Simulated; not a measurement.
## As2Se (I4_1/amd)

Method: DFT PBEsol, scalar-relativistic, plane waves, PAW.

Settings: cutoff 420 eV, Γ-centred mesh 8×8×8 on the computed 6-atom cell, Gaussian smearing of 0.10 eV; no spin polarisation.

The structure is relaxed at this level of theory with its symmetry kept. Whether it is the stable form of this composition wasn't checked.

Symmetry: I4_1/amd, No. 141, tetragonal system. Conventional cell: a = 6.940 Å, b = 6.940 Å, c = 5.231 Å, α = 90.00°, β = 90.00°, γ = 90.00°. As (site symmetry 2/m) has 2 Se at 2.62 Å and 4 As at 2.78 Å as nearest neighbours. Around Se (site symmetry -4m2) lie 4 As at 2.62 Å.

* Volume per atom: 21.00 Å³
* Formation energy from the elements' standard states (uncorrected): +0.046 eV/atom
* Kohn–Sham band gap: none (metal)
* Density of states at the Fermi level: 1.61 states/eV per cell
* Löwdin character within 0.5 eV of the Fermi level: As 4p 63 %, Se 4p 22 %, As 4s 10 %
* Bulk modulus: 74 GPa
* Its pressure derivative: 3.7
* Bader charges (e): As (4 in the cell) 0.20, Se (2 in the cell) -0.40

Time and hardware: 8 of the runs behind this (inputs of 2 to 6 atoms) took 6.3 s to 2.2 min of wall time each (median 91 s), on 1 to 4 threads of Intel Xeon Platinum 8375C (Ice Lake), where recorded. Some hosts were shared with other jobs. The program was a development build.
